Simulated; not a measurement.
# MoIr (100): surface energy and levels, part 2 of 2

Aim: for MoIr, compute energy, relaxation and work function or band edges of the (100) face.

DFT PBE, scalar-relativistic, plane waves, PAW. The steps go on from the part before.

**5. Relaxing the (100) slab**

File input.yaml:

```yaml
crystal:
  lattice:
    - [2.7733909877, 0.0, 0.0]
    - [0.0, 4.8429628192, 0.0]
    - [0.0, 0.0, 26.1393993217]
  atoms:
    - { symbol: Mo, position: [0.0, 0.1705233365, 0.2869231962] }
    - { symbol: Ir, position: [0.5, 0.6754605237, 0.2869231962] }
    - { symbol: Mo, position: [0.0, 0.8294766635, 0.3721539177] }
    - { symbol: Ir, position: [0.5, 0.3245394763, 0.3721539177] }
    - { symbol: Mo, position: [0.0, 0.1705233365, 0.4573846392] }
    - { symbol: Ir, position: [0.5, 0.6754605237, 0.4573846392] }
    - { symbol: Mo, position: [0.0, 0.8294766635, 0.5426153608] }
    - { symbol: Ir, position: [0.5, 0.3245394763, 0.5426153608] }
    - { symbol: Mo, position: [0.0, 0.1705233365, 0.6278460823] }
    - { symbol: Ir, position: [0.5, 0.6754605237, 0.6278460823] }
    - { symbol: Mo, position: [0.0, 0.8294766635, 0.7130768038] }
    - { symbol: Ir, position: [0.5, 0.3245394763, 0.7130768038] }
basis:
  ecutwfc: 420
kpoints:
  mp_grid: { grid: [12, 7, 1] }
hamiltonian:
  xc: pbe
scf:
  occupations: { method: gaussian, width: 0.1 }
output:
  forces: true
  eigenvalues: true
  write_density: true
  write_potential: true
  elf: true
  volumetric_format: npy
relax:
  adjacent_minimum: "off"
  f_tol: 0.02
  max_steps: 60
efield:
  axis: 3
  dipole_correction: true
  ramp_width: 0.04
```

Launch:

```console
$ dft run input.yaml --threads 4 --pin off --max-ram 10240MiB --backend cpu --events-out ev --progress --plain --runs-dir out
```

Output:

```text
Warning: RAYON_NUM_THREADS=4 ignored (pool sized by the plan → 4); use --threads N
Engine: dft, aarch64-unknown-linux-gnu
Pseudopotentials: kind: paw
Pseudopotential: Mo, paw, valence charge 14, recommended cutoff 420 eV (normal), Mo.paw
Pseudopotential: Ir, paw, valence charge 17, recommended cutoff 420 eV (normal), Ir.paw
Functional definition: PBE
  parameter kappa = 0.804
  parameter beta = 0.06672455060314922
  exchange = pbe_x(kappa = kappa, mu = beta*pi^2/3)
  correlation = pbe_c(beta = beta)
Crystal: 12 atoms, lattice volume = 351.089 Å³
Basis set: ecut = 420 eV, 6895 PW (Γ), exchange–correlation on 40×72×360 points (8 copies of the dense FFT grid, shifted against one another)
Bands: 112, of which v1, the nominal top of the filled ones, is band 93 counted from 1 (92 counted from 0)
Symmetry: 2 space group operations
k-points: 28 of 84 (time reversal used)
Non-local potential: Mo, projectors of the file, l = 0: 3, l = 1: 2, l = 2: 2, l = 3: 1
Non-local potential: Ir, projectors of the file, l = 0: 3, l = 1: 2, l = 2: 2, l = 3: 1
PAW form: soft (Blöchl's): semilocal exchange-correlation on the pseudo side does not see the compensation charge
PAW one-centre angular grid: Mo, 590 points (default); XC on 64 Gauss nodes
PAW one-centre angular grid: Ir, 590 points (default); XC on 64 Gauss nodes
Initial density: superposition of atomic densities (neutral atoms: chi_scale 0, normalization atom), corrected by the library's trained network
Initial wavefunctions: pseudopotential atomic-orbital guess
Functional: x = pbe(κ = 0.804, μ = 0.2195149727645171), c = pbe(β = 0.06672455060314922)
SCF iter   1: F=—  HF=-101347.554102 eV  |F-HF|=—  |Δ(HF+E_count)|=         —  Δρ=7.71e-3  dr2=7.44e-1  ethr=1.77e-3  p=0.000 e·Å  D=1.22e-14 V/Å  ΔV_dip=-0.00 eV  dr2_dipole=2.44e-7  V_vac-E_F(+/−)=5.15/5.15 eV  ⟨swp⟩=7.8  Hψ=13831  notcnv=0  defer=2
efield: sawtooth ramp at fractional position 0.9800 (placed from the atoms, in the widest stretch of the axis that holds none; the zero of the levels goes with the place), width 0.0400; the density the first Hamiltonian is built on has a dipole p = 0.000 e·Å; the dipole correction subtracts the counter field D = 1.22e-14 V/Å, which shifts the + side's vacuum level by -0.00 eV against the − side's; the planar-averaged density in the ramp window peaks in size at 1.7e-5 e/Å³
preconditioner: auto → LDOS  [metal: Δε(μ)=0.007 eV  Ē_g=4.813 eV  σ=0.100 eV  W_gap=0.04  n_scr=68 (ndim 8)  ℏωp=18.8 eV  f_vac=0.438  D(μ)=11.70/eV (n_scr^D=68)  β→1.0]
SCF iter   2: F=—  HF=-101347.535235 eV  |F-HF|=—  |Δ(HF+E_count)|=   1.89e-2  Δρ=3.54e-3  dr2=9.78e-2  ethr=4.00e-4  p=-0.000 e·Å  D=-1.34e-5 V/Å  ΔV_dip=0.00 eV  dr2_dipole=7.59e-7  V_vac-E_F(+/−)=4.97/4.97 eV  ⟨swp⟩=2.2  Hψ=4408  notcnv=0  defer=187
SCF iter   3: F=—  HF=-101347.527334 eV  |F-HF|=—  |Δ(HF+E_count)|=   7.90e-3  Δρ=1.52e-3  dr2=2.51e-2  ethr=5.26e-5  p=-0.000 e·Å  D=-5.38e-6 V/Å  ΔV_dip=0.00 eV  dr2_dipole=2.23e-7  V_vac-E_F(+/−)=4.97/4.97 eV  ⟨swp⟩=3.1  Hψ=6052  notcnv=0  defer=187
SCF iter   4: F=—  HF=-101347.523457 eV  |F-HF|=—  |Δ(HF+E_count)|=   3.88e-3  Δρ=5.13e-4  dr2=3.31e-3  ethr=1.35e-5  p=-0.000 e·Å  D=-4.07e-6 V/Å  ΔV_dip=0.00 eV  dr2_dipole=4.62e-8  V_vac-E_F(+/−)=4.93/4.93 eV  ⟨swp⟩=2.3  Hψ=4315  notcnv=0  defer=187
SCF iter   5: F=—  HF=-101347.523110 eV  |F-HF|=—  |Δ(HF+E_count)|=   3.47e-4  Δρ=1.36e-4  dr2=3.53e-4  ethr=1.78e-6  p=-0.000 e·Å  D=-2.51e-6 V/Å  ΔV_dip=0.00 eV  dr2_dipole=1.44e-9  V_vac-E_F(+/−)=4.91/4.91 eV  ⟨swp⟩=2.2  Hψ=4452  notcnv=0  defer=34
SCF iter   6: F=—  HF=-101347.523088 eV  |F-HF|=—  |Δ(HF+E_count)|=   2.24e-5  Δρ=5.65e-5  dr2=3.52e-5  ethr=1.90e-7  p=-0.000 e·Å  D=-1.49e-6 V/Å  ΔV_dip=0.00 eV  dr2_dipole=1.74e-10  V_vac-E_F(+/−)=4.89/4.89 eV  ⟨swp⟩=2.1  Hψ=4228  notcnv=0  defer=20
SCF iter   7: F=-101347.523085 eV  HF=-101347.523089 eV  |F-HF|=3.80e-6  |Δ(HF+E_count)|=   7.05e-7  Δρ=2.60e-5  dr2=6.94e-6  ethr=5.38e-9  p=-0.000 e·Å  D=-6.09e-7 V/Å  ΔV_dip=0.00 eV  dr2_dipole=2.05e-10  V_vac-E_F(+/−)=4.88/4.88 eV  ⟨swp⟩=20.5  Hψ=33709  notcnv=0
SCF 1 converged in 7 iterations: F = -101347.523085 eV  dr2 = 6.94e-6
  Residual-converged pass: ⟨swp⟩=1.0  Hψ=3248  notcnv=0  max |occ|·‖R‖ = 7.0e-9 eV (tolerance 1.0e-8 eV)  dr2=6.94e-6  dr2_onsite=3.83e-8  max |Δocc| = 1.6e-10
relax step   1: F+E_penalty+E_count = -101347.52308474 eV  Δ(F+E_penalty+E_count) = +0.000e0 eV  max|allowed force component| = 1.168e0 eV/Å  Δτ_max = 0.0000 Å  (7 SCF iters, dr2 threshold 1.00e-5 eV, accepted)
[... 13 lines left out ...]
relax step   2: F+E_penalty+E_count = -101347.56854331 eV  Δ(F+E_penalty+E_count) = -4.546e-2 eV  max|allowed force component| = 1.502e0 eV/Å  Δτ_max = 0.1948 Å  (7 SCF iters, dr2 threshold 8.53e-5 eV, accepted)
[... 9 lines left out ...]
relax step   3: F+E_penalty+E_count = -101347.80336457 eV  Δ(F+E_penalty+E_count) = -2.348e-1 eV  max|allowed force component| = 1.218e-1 eV/Å  Δτ_max = 0.0653 Å  (6 SCF iters, dr2 threshold 1.00e-4 eV, accepted)
[... 9 lines left out ...]
relax step   4: F+E_penalty+E_count = -101347.80671015 eV  Δ(F+E_penalty+E_count) = -3.346e-3 eV  max|allowed force component| = 5.633e-2 eV/Å  Δτ_max = 0.0194 Å  (6 SCF iters, dr2 threshold 9.27e-7 eV, accepted)
[... 10 lines left out ...]
relax step   5: F+E_penalty+E_count = -101347.80738413 eV  Δ(F+E_penalty+E_count) = -6.740e-4 eV  max|allowed force component| = 1.835e-2 eV/Å  Δτ_max = 0.0088 Å  (7 SCF iters, accepted)
WARN: The output density's exchange-correlation potential varies sharply where the density is thin. Do not read a vacuum level from v_tot or v_xc, or from such a field of the output density. On a cell that repeats whose density bears no net charge and no dipole along the vacuum's axis use v_es (v_loc + v_h of the components); under efield.dipole_correction with no amplitude use v_es + v_field, which holds any external_charges[].barrier, or the levels of the report's work_function block, which leave it out; under a non-zero efield.amplitude the vacuum is tilted and has no level; on a cell that repeats and bears such a dipole with no correction it is tilted too, and efield.dipole_correction with no amplitude gives each side of its ramp a level where efield: is served; in a cell that repeats whose density bears a net charge (total_charge, or a fill off its count) it is curved and has none; of a slab under crystal.periodic whose density bears no net charge use v_es, which has a level on each side, short of where the two are joined; of another it falls or rises all the way out and has none; of a slab beside external_charges read slab_vacuum_level instead, which it has where they leave it neutral. The grid or the basis barely resolves most such structure, and the values can differ between equally converged runs; as a rule a tighter scf.convergence.dr2_threshold does not remove it. Where the density itself ripples (under the LDA too) a higher basis.ecutwfc lessens it. The files hold the spikes' plane waves up to the density's cutoff. Files: v_tot_of_output_density and the like, and their columns of v_z.tsv (output.write_potential); v_xc_of_output_density and the like, and their columns of v_comp_z.tsv (output.write_potential_components). Measured: with its Gaussian average of σ = 0.25 Å subtracted twice, the exchange-correlation potential is over 0.1 eV at 161 of the grid points where the equally averaged density (valence and model cores) is under 1e-3 e/Å³, and 0.408 eV at the most among them, at an averaged density of 3.5e-8 e/Å³. The input density's (outcome.potential() and, of a run that writes arrays, v_tot and v_xc) is over 0.1 eV, so measured, at 6 points of its own thin density, 0.104 eV at the most. See output.write_potential in the manual, Limitations
SCF converged after 7 iterations
Free energy (F): -101347.807384 eV
Harris-Foulkes:  -101347.807384 eV  (|F-HF|=1.21e-8)
Internal energy: -101347.764426 eV  (E = F + TS)
E sigma→0 (E₀):  -101347.785905 eV
Entropy (-TS):   -0.042959 eV (-3.580 meV/atom)
Fermi energy:    9.405424 eV
Dipole field:    D = -0.000000 V/Å  (p = -0.000000 e·Å, saw-weighted, corrected)
Work function:   Φ+ = 4.7810 eV   Φ− = 4.7810 eV
Levels:          The Fermi level and band energies are counted from a zero that moves with the ramp; work functions are not
--- Per-component energies (eV) ---
  E_band       = -3399.543616
  E_kinetic    = 6373.531827
  E_local      = -263156.798603  (includes V_loc(G=0)·N_el)
  E_nonlocal   = 1293.568064
  E_hartree    = 128757.157647
  E_xc         = -2705.085164
  E_vxc        = -3169.543268  (∫ρ·V_xc dr)
  E_paw        = -74547.402038  (= ΣΔE_a)
  E_vpaw       = -2254.592986  (= ΣTr[D̂ρ^β])
  E_aug_tail   = 0.000617  (compensation charges beyond the density's cutoff)
  E_efield     = 0.000000  (sawtooth field / dipole correction)
  E_vefield    = 0.000000  (∫n·V_field dr)
  E_ewald      = 102637.263225
  E_smearing   = -0.042959  (= −TS)
  E_closure    = -0.000000  (closes the sum)
  Σ components = -101347.807384   (vs F -101347.807384, Δ=0.00e0)
--- Forces (eV/Å), atoms counted from 1 ---
  atom   1  Mo     0.00000000     0.00244609     0.00103883
  atom   2  Ir     0.00000000     0.00185493     0.00507321
  atom   3  Mo     0.00000000    -0.00594319    -0.00769187
  atom   4  Ir     0.00000000    -0.01164210     0.00137824
  atom   5  Mo     0.00000000     0.01834906    -0.00000335
  atom   6  Ir     0.00000000     0.00617929     0.00332890
  atom   7  Mo     0.00000000    -0.01834879     0.00000330
  atom   8  Ir     0.00000000    -0.00617921    -0.00332887
  atom   9  Mo     0.00000000     0.00594282     0.00769189
  atom  10  Ir     0.00000000     0.01164200    -0.00137814
  atom  11  Mo     0.00000000    -0.00244607    -0.00103888
  atom  12  Ir     0.00000000    -0.00185483    -0.00507331
  max |Σ_I F_I| component: 4.97e-8 eV/Å
--- Band table (eV; the first three rows and the last of 28) ---
  k-point 0: bands = ["-82.9933", "-82.9933", "-82.8071", "-82.8010", "-82.5216", "-82.5216", "-51.6697", "-51.6688", "-51.5680", "-51.5068", "-51.5038", "-51.4943", "-39.9379", "-39.9361", "-39.8567", "-39.8566", "-39.7398", "-39.7154", "-39.7153", "-39.6670", "-39.6528", "-39.6019", "-39.5379", "-39.5261", "-39.4434", "-39.4434", "-39.3630", "-39.3630", "-39.2341", "-39.2341", "-25.9962", "-25.9943", "-25.9115", "-25.8839", "-25.8346", "-25.6505", "-25.6497", "-25.5821", "-25.5443", "-25.3296", "-25.3260", "-25.3174", "-25.3172", "-25.3116", "-25.2008", "-25.1477", "-25.1012", "-25.1011", "0.7466", "1.3507", "2.2273", "2.6803", "2.8422", "2.8908", "3.4066", "3.5033", "3.5339", "3.6763", "3.8329", "4.0533", "4.4783", "4.8503", "4.9279", "5.2431", "5.9723", "6.7173", "6.7394", "6.7993", "6.8511", "6.8610", "6.9283", "6.9478", "6.9939", "7.0855", "7.1925", "7.3028", "7.3983", "7.4204", "7.4846", "7.5245", "7.5505", "7.6648", "7.8296", "7.9426", "7.9451", "8.0654", "8.4119", "8.4284", "8.7862", "8.8592", "8.9512", "9.0007", "9.2677", "9.3226", "9.7563", "9.8930", "10.3613", "10.3856", "10.4821", "10.8967", "11.2711", "11.2930", "11.3788", "11.3983", "11.4914", "11.7352", "11.8341", "11.8819", "12.1353", "12.2245", "12.2505", "12.3208"]
[... 3 lines left out ...]
--- Relaxed structure (5 steps of the walk, 5 accepted, 0 SCFs on fresh bases) ---
  F+E_penalty+E_count = -101347.80738413 eV   max|allowed force component| = 1.835e-2 eV/Å
  atoms:
    - { symbol: Mo, position: [0.0, 0.16523286025888462, 0.2913886999917199] }
    - { symbol: Ir, position: [0.5, 0.6724636355068945, 0.28917848025175097] }
    - { symbol: Mo, position: [0.0, 0.8270938306469042, 0.37013356453652846] }
    - { symbol: Ir, position: [0.5, 0.318133452074177, 0.3722201550127777] }
    - { symbol: Mo, position: [0.0, 0.16935762633782286, 0.45956698059009743] }
    - { symbol: Ir, position: [0.5, 0.6738950468684333, 0.45641709976005024] }
    - { symbol: Mo, position: [0.0, 0.8306423647139999, 0.5404330195302357] }
    - { symbol: Ir, position: [0.5, 0.32610494715199123, 0.5435829000114815] }
    - { symbol: Mo, position: [0.0, 0.17290617655373705, 0.629866435424988] }
    - { symbol: Ir, position: [0.5, 0.6818665510186366, 0.6277798448893517] }
    - { symbol: Mo, position: [0.0, 0.8347671426483683, 0.7086113000159967] }
    - { symbol: Ir, position: [0.5, 0.32753636622015, 0.7108215199850214] }
```

Run time: 4.7 min. Hardware: 4 threads of Arm Neoverse V1, shared host; peak memory 1.6 GiB.

Step by step:

| step | E - E(step 1) (eV/cell) | largest force component (eV/Å) |
| --- | --- | --- |
| 1 | 0.0000 | 1.1685 |
| 2 | -0.0455 | 1.5023 |
| 3 | -0.2803 | 0.1218 |
| 4 | -0.2836 | 0.0563 |
| 5 | -0.2843 | 0.0183 |

Step 1 is the start.

This gives work function 4.78 eV.

Plane-averaged electrostatic potential energy of an electron across the slab, counted from the Fermi level:

z (Å), V (eV) and a bar:
```
     1.74       4.78 ##############################
     2.32       4.78 ##############################
     2.61       4.78 ##############################
     3.19       4.78 ##############################
     3.49       4.78 ##############################
     4.07       4.77 ##############################
     4.65       4.74 ##############################
     4.94       4.69 ##############################
     5.52       4.41 ##############################
     5.81       4.02 #############################
     6.39       1.50 ###########################
     6.97     -10.53 ##############
     7.26     -19.23 #####
     7.84     -21.03 ###
     8.13     -13.17 ###########
     8.71      -3.10 ######################
     9.00      -8.66 ################
     9.58     -23.41 
    10.17     -15.79 ########
    10.46      -6.74 ##################
    11.04      -2.76 ######################
    11.33      -9.91 ##############
    11.91     -23.59 
    12.49     -14.05 ##########
    12.78      -5.42 ###################
    13.36      -5.42 ###################
    13.65     -14.05 ##########
    14.23     -23.59 
    14.81      -9.91 ##############
    15.10      -2.76 ######################
    15.68      -6.74 ##################
    15.97     -15.79 ########
    16.55     -23.41 
    17.14      -8.66 ################
    17.43      -3.10 ######################
    18.01     -13.17 ###########
    18.30     -21.03 ###
    18.88     -19.23 #####
    19.17     -10.53 ##############
    19.75       1.50 ###########################
    20.33       4.02 #############################
    20.62       4.41 ##############################
    21.20       4.69 ##############################
    21.49       4.74 ##############################
    22.07       4.77 ##############################
    22.65       4.78 ##############################
    22.94       4.78 ##############################
    23.53       4.78 ##############################
    23.82       4.78 ##############################
    24.40       4.78 ##############################
```

Density in a lattice plane of the grid's cell (edges 2.77 and 4.84 Å, at 0.289 of the third edge), which holds Mo and Ir.

Ten even steps from ' ' (0.28 e/Å³) to '@' (8.99 e/Å³):
```
                            
                            
            ......          
        ..::======::..      
      ..--**%%%%%%**--..    
      ..==%%@@@@@@%%==..    
      ..==%%@@@@@@%%==..    
      ..--**%%@@%%**--..    
        ..--==++==--..      
          ..........        
                            
                            
                            
--::..                  ..::
**++==::              ::==++
####**--..          ..--**##
####**--..          ..--**##
****++::..          ..::++**
==--::..              ..::--
....                      ..
```
Columns run along the first of these edges and rows up along the second, over one cell in 14 and 20 even steps from the bottom left corner. Atoms in the plane (fractional): Mo at (0.00, 0.17), Ir at (0.50, 0.67).

ELF in the same plane.

Ten even steps from '0' (0.17) to '9' (0.73):
```
00012333332100
11223322233221
22222344432222
32124788874212
32137888887312
32147864687412
32148863688412
32137987897312
33225788875223
33323444443233
12233222223322
00012333332100
33100233320013
88631123211368
99973112113799
46996212126996
25996212126995
78995112115998
99852123212589
54310234320134
```
Columns run along the first of these edges and rows up along the second, over one cell in 14 and 20 even steps from the bottom left corner. Atoms in the plane (fractional): Mo at (0.00, 0.17), Ir at (0.50, 0.67).

Both are smooth fields of the valence electrons: close to the nuclei they are not physical.

Maxima of ELF outside the ion cores: 0.51 between the atoms, 1.7 Å from Ir.

**6. Surface energy and levels of (100)**

The surface energy is (E_slab − N·E_bulk) / 2A, with N = 12 atoms and A = 13.43 Å².

|  | as cut | relaxed |
| --- | --- | --- |
| surface energy, mean of both faces | 2.70 J/m² | 2.52 J/m² |
| work function | 4.88 eV | 4.78 eV |
| dipole along +c (e·Å/cell) | 0.000 | 0.000 |

Spacings of the planes, from the bottom up:

```
plane  atoms  spacing to the next, as cut (Å)  relaxed (Å)  change (%)  rumpling (Å)
    1   MoIr                            2.228        2.115        -5.1         0.058
    2   MoIr                            2.228        2.269        +1.9         0.055
    3   MoIr                            2.228        2.196        -1.4         0.082
    4   MoIr                            2.228        2.269        +1.9         0.082
    5   MoIr                            2.228        2.115        -5.1         0.055
    6   MoIr                                                                   0.058
```

**7. Outcome**

What follows sums up all 2 parts.

| quantity | value |
| --- | --- |
| surface energy, (100), cut with MoIr on top | 2.52 J/m² |
| work function, (100), cut with MoIr on top | 4.78 eV |

What this shows: The outermost spacing at the top of (100) contracts by 5.1 %, and relaxation gains 0.174 J/m² a face. Spin-orbit coupling is left out for Ir.
